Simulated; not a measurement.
The system is ZrO2.

```
Zr O
1.0
     5.26000    0.00000    0.00000
     0.00000    5.06800    0.00000
     0.00000    0.00000    5.07700
Zr O
4 8
Cartesian
  2.7878 3.7148 1.2692
  2.4722 1.3532 3.8077
  0.1578 1.3532 1.2692
  5.1022 3.7148 3.8077
  3.8345 2.3465 2.5385
  1.4255 2.7215 0.0000
  1.2045 2.7215 2.5385
  4.0555 2.3465 0.0000
  4.5289 4.7234 2.0003
  0.7311 0.3446 4.5388
  1.8989 0.3446 2.0003
  3.3611 4.7234 4.5388
```

Measurements of this composition are mostly on another form, of space group No. 14.

```yaml
Program: an electronic-structure code
Task: relaxation of cell and atoms
Functional: PBE
Dispersion: D3(BJ)
Potentials_or_basis: built-in PAW
Cutoff: "420 eV (not typed: the program's choice for these potentials)"
k_mesh: 5 × 5 × 5
Occupations: fermi-dirac, width 0.05 eV
Spin: no spin polarisation
```

At the start: volume 11.28 Å³/atom.

Where does the relaxation end?

It ends after 9 steps and the volume is 11.38 Å³/atom (+0.9 %); space group Pca2_1 (No. 29, to 0.05 Å).

The path:
```tsv
step	energy change (eV)	largest force (eV/Å)	volume (Å³)
1	0.0000	0.2383	135.34
2	-0.0147	0.1013	136.94
3	-0.0186	0.0707	136.78
4	-0.0202	0.0981	136.50
5	-0.0223	0.0213	136.41
6	-0.0222	0.0021	136.47
7	-0.0273	0.0022	136.47
8	-0.0271	0.0006	136.52
9	-0.0273	0.0006	136.52
```

Final structure:
```yaml
crystal:
  lattice:
    - [5.28554, 0.00000, 0.00000]
    - [0.00000, 5.06985, 0.00000]
    - [0.00000, 0.00000, 5.09474]
  atoms:
    - { symbol: Zr, position: [0.53108, 0.73318, 0.25248] }
    - { symbol: Zr, position: [0.46892, 0.26682, 0.75248] }
    - { symbol: Zr, position: [0.03108, 0.26682, 0.25248] }
    - { symbol: Zr, position: [0.96892, 0.73318, 0.75248] }
    - { symbol: O, position: [0.73080, 0.46198, 0.50032] }
    - { symbol: O, position: [0.26920, 0.53802, 0.00032] }
    - { symbol: O, position: [0.23080, 0.53802, 0.50032] }
    - { symbol: O, position: [0.76920, 0.46198, 0.00032] }
    - { symbol: O, position: [0.86728, 0.93060, 0.39120] }
    - { symbol: O, position: [0.13272, 0.06940, 0.89120] }
    - { symbol: O, position: [0.36728, 0.06940, 0.39120] }
    - { symbol: O, position: [0.63272, 0.93060, 0.89120] }
```

Caveat: the plane-wave basis is chosen anew once the cell has moved, so the energies of steps on either side of that aren't comparable; the pressure holds a Pulay correction of +0.7 GPa for the finite cutoff.

The PBE+D3(BJ) cell relaxation behind this (12 atoms in its input) took 54 s of wall time on 4 threads of Arm Neoverse V2, with a peak memory of 0.56 GiB. The command was `dft run input.yaml --threads 4 --pin off --max-ram 11264MiB --backend cpu --events-out ev --progress --plain --runs-dir out`. The host was shared, so the time is rough. The program was a development build.
